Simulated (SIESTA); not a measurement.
Fe2O3 (Hematite):

```
Fe O
1.0
     2.51900    1.45435    4.59067
    -2.51900    1.45435    4.59067
     0.00000   -2.90869    4.59067
Fe O
4 6
Direct
  0.35530 0.35530 0.35530
  0.14470 0.14470 0.14470
  0.64470 0.64470 0.64470
  0.85530 0.85530 0.85530
  0.55590 0.25000 0.94410
  0.25000 0.94410 0.55590
  0.94410 0.55590 0.25000
  0.44410 0.75000 0.05590
  0.75000 0.05590 0.44410
  0.05590 0.44410 0.75000
```

Base run:

```yaml
Program: SIESTA 5.4.2
Functional: vdW-DF-cx
Potentials_or_basis: PseudoDojo 0.4 standard (PBE files)
Basis: DZP (energy shift 0.002 Ry)
Grid_cutoff: 800 Ry
Energy_shift: 0.002 Ry
k_mesh: 5 × 5 × 5
Occupations: fermi-dirac, width 0.05 eV
Spin: collinear spin, ferromagnetic start
Starting_moments: "[3.0, 3.0, 3.0, 3.0, 0.0, 0.0, 0.0, 0.0, 0.0, 0.0] μB"
```

Its results: band gap on the k mesh none (metal or under the smearing width); pressure -11.4 GPa; net moment 12.81 μB per cell; site moments Fe +3.03; O +0.11 μB; largest force 0.901 eV/Å.

Question: The run is repeated on the same cell with these changes: functional from vdW-DF-cx to RPBE. What comes out?

Answer: Band gap on the k mesh none (metal or under the smearing width); pressure 7.7 GPa; net moment 16.02 μB per cell; site moments Fe +3.63; O +0.25 μB; largest force 0.547 eV/Å.

Caveats: semicore shells carry a single zeta, which can move pressures by several GPa and volumes by a few percent; the potentials were made for another functional, which shifts forces and pressure; the basis of atomic orbitals isn't converged, which shifts pressures, moduli and gaps; semilocal functionals often make such compounds metallic where correlation or magnetic order opens a gap, which also shifts bond lengths; only a ferromagnetic start was run, and an antiferromagnetic order may lie lower in energy.

Wall time of the runs with 10 atoms in the input: RPBE band structure, 6.6 min; vdW-DF-cx band structure, 8.4 min. They ran on one thread of Arm Neoverse V1. Each time covers all that its run computed. The hosts were shared, so the times are rough.
